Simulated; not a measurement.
**ZrGeSe: strain energy, fitted**

ZrGeSe, P4/nmm, a = 3.719 Å, c = 8.375 Å. The structure is a COD entry; whether it is the stable form wasn't checked. The program: r2SCAN, PAW, 500 eV, Γ-centred 10×10×4 mesh on 6 atoms, Gaussian smearing 0.10 eV; no spin polarisation. Series: strain along c alone, the other axes held, atoms relaxed; x is the strain in per cent. y is the free energy over the unstrained cell, V0 = 19.301 Å³/atom.

| x (%) | y (meV/atom) |
| --- | --- |
| -3.0 | ? |
| -1.5 | 2.30 |
| 0.0 | 0.00 |
| 1.5 | 1.73 |
| 3.0 | 6.11 |

Problem. Fit y = c2 x² + c3 x³ to the other rows, turn c2 into a modulus, and predict the missing energy.

Solution. Least squares on the rows shown. y = 0.9027 x² − 0.07491 x³. In eV per unit strain² c2 is 9.027; this is C33 with relaxed ions (E = ½ C33 V0 ε²): 2 × 9.027 × 160.2 / (19.301) = 150 GPa. At x = -3.0 the fit asked for gives 10.15 meV/atom. The run gave 9.97 meV/atom, so the fit is 0.18 meV/atom too high, 1.8 % of the span of the series, against an rms of 0.03 meV/atom on the fitted rows. The row lies outside the fitted range. With a term in x⁴ added, a fit to the same known rows (none to spare) predicts 10.67 meV/atom, further off still.

Wall-clock times with 6 atoms in the input, where recorded: r2SCAN single point, 1.7 min; r2SCAN relaxation (4 runs), 6.4 to 8.6 min each. They ran on one thread of Arm Neoverse N1. This isn't a like-for-like benchmark. The hosts were shared with other jobs. The program was a development build.
